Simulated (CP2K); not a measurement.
Runs of CP2K 2026.2 on MgS (Niningerite). It takes space group Fm-3m (No. 225, cubic). The conventional cell has a = 5.203 Å, b = 5.203 Å, c = 5.203 Å, α = 90.00°, β = 90.00°, γ = 90.00°. S (site symmetry m-3m) has 6 Mg at 2.60 Å as nearest neighbours. Mg (site symmetry m-3m) has 6 S at 2.60 Å as nearest neighbours. 

```tsv
task	level	potentials or basis	cell	k mesh	EXTRAPOLATION	optimiser	most steps	KEEP_SPACE_GROUP	force threshold (eV/A)	gap on the mesh (eV)	pressure (GPa)	relaxed volume (Å³/atom)
relaxation of cell and atoms	PBE	POTENTIAL_UZH S GTH-PBE-q6, Mg GTH-PBE-q10; DZVP-MOLOPT-PBE-GTH basis	relaxed	7 × 7 × 7	USE_PREV_P	BFGS	40	yes	0.02 eV/Å	(a)	0.0	18.33
relaxation of cell and atoms	PBE+D3	POTENTIAL_UZH S GTH-PBE-q6, Mg GTH-PBE-q10; DZVP-MOLOPT-PBE-GTH basis	relaxed	7 × 7 × 7	USE_PREV_P	BFGS	40	yes	0.02 eV/Å	(b)	0.0	17.97
single point	revPBE	POTENTIAL_UZH S GTH-PBE-q6, Mg GTH-PBE-q10; TZVP-MOLOPT-PBE-GTH basis	as given	9 × 9 × 9	-	-	-	-	-	(c)	4.2	-
single point	PW91	POTENTIAL_UZH S GTH-PBE-q6, Mg GTH-PBE-q10; TZVP-MOLOPT-PBE-GTH basis	as given	9 × 9 × 9	-	-	-	-	-	2.87	2.7	-
single point	PBE	POTENTIAL_UZH S GTH-PBE-q6, Mg GTH-PBE-q10; TZVP-MOLOPT-PBE-GTH basis	as given	9 × 9 × 9	-	-	-	-	-	2.85	2.7	-
single point	SCAN	POTENTIAL_UZH S GTH-PBE-q6, Mg GTH-PBE-q10; TZVP-MOLOPT-PBE-GTH basis	as given	9 × 9 × 9	-	-	-	-	-	3.50	0.8	-
single point	LDA	POTENTIAL_UZH S GTH-PBE-q6, Mg GTH-PBE-q10; TZVP-MOLOPT-PBE-GTH basis	as given	9 × 9 × 9	-	-	-	-	-	2.52	-0.7	-
single point	PBEsol	POTENTIAL_UZH S GTH-PBE-q6, Mg GTH-PBE-q10; TZVP-MOLOPT-PBE-GTH basis	as given	9 × 9 × 9	-	-	-	-	-	(d)	1.1	-
single point	rev-vdW-DF2	POTENTIAL_UZH S GTH-PBE-q6, Mg GTH-PBE-q10; TZVP-MOLOPT-PBE-GTH basis	as given	9 × 9 × 9	-	-	-	-	-	2.81	1.7	-
relaxation of cell and atoms	PBE+D2	POTENTIAL_UZH S GTH-PBE-q6, Mg GTH-PBE-q10; DZVP-MOLOPT-PBE-GTH basis	relaxed	7 × 7 × 7	USE_PREV_P	BFGS	40	yes	0.02 eV/Å	2.83	0.0	17.90
relaxation of cell and atoms	PBE+D3(BJ)	POTENTIAL_UZH S GTH-PBE-q6, Mg GTH-PBE-q10; DZVP-MOLOPT-PBE-GTH basis	relaxed	7 × 7 × 7	USE_PREV_P	BFGS	40	yes	0.02 eV/Å	2.90	0.0	17.56
relaxation of cell and atoms	PBE+D4	POTENTIAL_UZH S GTH-PBE-q6, Mg GTH-PBE-q10; DZVP-MOLOPT-PBE-GTH basis	relaxed	7 × 7 × 7	USE_PREV_P	BFGS	40	yes	0.02 eV/Å	2.87	0.0	17.72
```

Alike in all rows: no spin polarisation; smearing fermi-dirac 0.05 eV.

Task: Fill in the values left out.

Result: (a) 2.74; (b) 2.82; (c) 3.01; (d) 2.73.

Caveats: an odd mesh through Γ misses points on the zone boundary, where band edges often lie; the basis of atomic orbitals isn't converged, which shifts pressures, moduli and gaps; the potentials were made for another functional, which shifts forces and pressure (some runs); the run breaks the cell's symmetry a little (some runs).

Timing: 12 timed runs behind this (inputs of 2 atoms) needed 20 to 72 s of wall time each (median 36 s), on one thread of Arm Neoverse V1. Among them: LDA single point, 20 s; PBEsol single point, 23 s; PW91 single point, 24 s; SCAN single point, 55 s; PBE+D3 cell relaxation, 66 s; PBE cell relaxation, 72 s. Launch command of the longest: `OMP_NUM_THREADS=1 cp2k.psmp -i mgs_vcrelax.inp -o mgs_vcrelax.out`. This isn't a like-for-like benchmark. The hosts were shared with other jobs, which can slow a run.
